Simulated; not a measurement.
Debugging a formation energy from the elements of ZrTi and its elements (unnamed code through its Python package).

Run as a notebook:

In [1]:
```python
from collections import Counter
import warnings

import dft as az
import numpy as np

PHASES = {
    "ZrTi": (
        [(3.111935, 0.0, 0.0), (0.0, 3.111935, 0.0), (0.0, 0.0, 4.197765)],
        [
            ("Zr", (0.5, 0.5, 0.5)),
            ("Ti", (0.0, 0.0, 0.0)),
        ],
    ),
    "Zr": (
        [(3.232, 0.0, 0.0), (-1.616, 2.798994, 0.0), (0.0, 0.0, 5.147)],
        [
            ("Zr", (1 / 3, 2 / 3, 0.25)),
            ("Zr", (2 / 3, 1 / 3, 0.75)),
        ],
    ),
    "Ti": (
        [(2.95, 0.0, 0.0), (-1.475, 2.554775, 0.0), (0.0, 0.0, 4.68)],
        [
            ("Ti", (1 / 3, 2 / 3, 0.25)),
            ("Ti", (2 / 3, 1 / 3, 0.75)),
        ],
    ),
}


def build(vectors, sites):
    crystal = az.Crystal(lattice=az.Lattice.of(vectors))
    for symbol, position in sites:
        crystal = crystal.atom(symbol, position)
    return crystal
```

In [2]:
```python
def solve(name, crystal):
    calc = crystal.calculation()
    calc = calc.basis(550)
    calc = calc.functional("pbesol")
    calc = calc.kpoints(0, 4, 4)
    calc = calc.occupations("cold", width=0.1)
    calc = calc.stress()
    calc = calc.relax(force_tolerance=0.01, max_steps=30, fix_cell=["shape"])
    return calc.run()
```

In [3]:
```python
def counts(outcome):
    return Counter(site.symbol for site in outcome.lattice.sites)

def formation_energy(outcome, mu):
    n = counts(outcome)
    return (outcome.report["energy_sigma0_ev"] - sum(k * mu[element] for element, k in n.items())) / sum(n.values())
```

In [4]:
```python
def volume_per_atom(outcome):
    return abs(np.linalg.det(outcome.lattice.cell_ang)) / len(outcome.lattice.sites)
```

In [5]:
```python
warnings.simplefilter("ignore")
```

In [6]:
```python
phases = {name: build(*cell) for name, cell in PHASES.items()}
```

In [7]:
```python
done = {name: solve(name, crystal) for name, crystal in phases.items()}
```
```text
Traceback (most recent call last):
  File "<cell 7>", line 1, in <module>
    done = {name: solve(name, crystal) for name, crystal in phases.items()}
                  ~~~~~^^^^^^^^^^^^^^^
  File "<cell 2>", line 9, in solve
    return calc.run()
           ~~~~~~~~^^
  ...
dft.RefusalError: invalid value for `kpoints.mp_grid.grid`: each dimension must be in 1..=255
```

What is wrong, and how is it mended?

The fault: a mesh division is zero. Mended:

```diff
--- before
+++ after
@@
     calc = calc.functional("pbesol")
-    calc = calc.kpoints(0, 4, 4)
+    calc = calc.kpoints(spacing=0.14)
     calc = calc.occupations("cold", width=0.1)
```

Run as a notebook:

(earlier cells as before)

**Cell 2**
```python
def solve(name, crystal):
    calc = crystal.calculation()
    calc = calc.basis(550)
    calc = calc.functional("pbesol")
    calc = calc.kpoints(spacing=0.14)
    calc = calc.occupations("cold", width=0.1)
    calc = calc.stress()
    calc = calc.relax(force_tolerance=0.01, max_steps=30, fix_cell=["shape"])
    return calc.run()
```

**Cell 3**
```python
def counts(outcome):
    return Counter(site.symbol for site in outcome.lattice.sites)

def formation_energy(outcome, mu):
    n = counts(outcome)
    return (outcome.report["energy_sigma0_ev"] - sum(k * mu[element] for element, k in n.items())) / sum(n.values())
```

**Cell 4**
```python
def volume_per_atom(outcome):
    return abs(np.linalg.det(outcome.lattice.cell_ang)) / len(outcome.lattice.sites)
```

**Cell 5**
```python
warnings.simplefilter("ignore")
```

**Cell 6**
```python
phases = {name: build(*cell) for name, cell in PHASES.items()}
```

**Cell 7**
```python
done = {name: solve(name, crystal) for name, crystal in phases.items()}
```

**Cell 8**
```python
references = {"Zr": "Zr", "Ti": "Ti"}
mu = {element: done[name].report["energy_sigma0_ev"] / len(done[name].lattice.sites) for element, name in references.items()}
```

**Cell 9**
```python
target = done["ZrTi"]
heat = formation_energy(target, mu)
rows = [(name, len(o.lattice.sites), volume_per_atom(o), formation_energy(o, mu)) for name, o in done.items()]
print("| phase | atoms | V (A^3/atom) | E_form (eV/atom) |")
print("| --- | --- | --- | --- |")
for row in rows:
    print(f"| {row[0]} | {row[1]:d} | {row[2]:.3f} | {row[3]:.4f} |")
```
Output:
```text
| phase | atoms | V (A^3/atom) | E_form (eV/atom) |
| --- | --- | --- | --- |
| ZrTi | 2 | 19.454 | 0.0826 |
| Zr | 2 | 22.471 | 0.0000 |
| Ti | 2 | 16.718 | 0.0000 |
```

Caveats:
- The run is spin-unpolarised.
- Atoms and volume are relaxed with the cell's shape held, which in cells of lower than cubic symmetry can hide stresses and shift volumes.
- The cells come from databases of deposited and of computed structures, and not all need be stable phases.
- The compound is the structure given, not necessarily its lowest; energies are at zero temperature, with no correction for gases. A semilocal functional's error on such energies is often 0.05 to 0.1 eV an atom, and 0.1 to 0.3 eV against gases such as O2 or F2.
- Run time: 120 s on 1 thread of Arm Neoverse V2, on a shared host, peak memory 0.6 GiB.
